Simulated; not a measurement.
**Two states of MgCu₂O₃**

```yaml
crystal:
  lattice:
    - [4.00889, 0.00000, 0.00000]
    - [0.00000, 9.37077, 0.00000]
    - [0.00000, 0.00000, 3.19709]
  atoms:
    - { symbol: Mg, position: [0.25000, 0.25000, 0.36900] }
    - { symbol: Mg, position: [0.75000, 0.75000, 0.63100] }
    - { symbol: Cu, position: [0.75000, 0.08600, 0.82000] }
    - { symbol: Cu, position: [0.75000, 0.41400, 0.82000] }
    - { symbol: Cu, position: [0.25000, 0.91400, 0.18000] }
    - { symbol: Cu, position: [0.25000, 0.58600, 0.18000] }
    - { symbol: O, position: [0.75000, 0.25000, 0.45300] }
    - { symbol: O, position: [0.25000, 0.75000, 0.54700] }
    - { symbol: O, position: [0.25000, 0.09400, 0.86900] }
    - { symbol: O, position: [0.25000, 0.40600, 0.86900] }
    - { symbol: O, position: [0.75000, 0.90600, 0.13100] }
    - { symbol: O, position: [0.75000, 0.59400, 0.13100] }
```

Level: PBE, with U = 7.48 eV and J = 0.65 eV on Cu d (all-electron-ortho-atomic projectors); 420 eV; 5×2×6 Γ-centred mesh; fermi-dirac occupations (width 0.1 eV); the program, fixed geometry.

State A: Cu3 down, Cu4 down, Cu5 down, Cu6 down (collinear spin). State B: Cu3 up, Cu4 down, Cu5 up, Cu6 down (collinear spin).

Compare the two self-consistent states.

They are level within 1 meV an atom.

```csv
state,free energy (meV/atom),largest moment in a small sphere (μB),net moment (μB/cell),gap on mesh (eV),pressure (GPa),largest force (eV/Å)
A,0.0,0.65,3.95,0.26,5.8,0.38
B,0.7,0.65,0.00,0.67,5.8,0.38
```

Origin: a database entry at a rescaled volume. Caveats: the k mesh is coarse if the cell is a metal; the gap is not wide against the smearing; an odd or shifted mesh can miss the band edges, so this level's true gap may be smaller.

Run times: of two timed runs behind this (inputs of 12 atoms), the shorter needed 2 min of wall time and the longer 2.4 min, on 2 threads of Arm Neoverse N1. Launch command: `dft run input.yaml --threads 2 --pin off --max-ram 5120MiB --backend cpu --events-out ev --progress --plain --runs-dir out`. The hosts were shared with other jobs. The program was a development build.
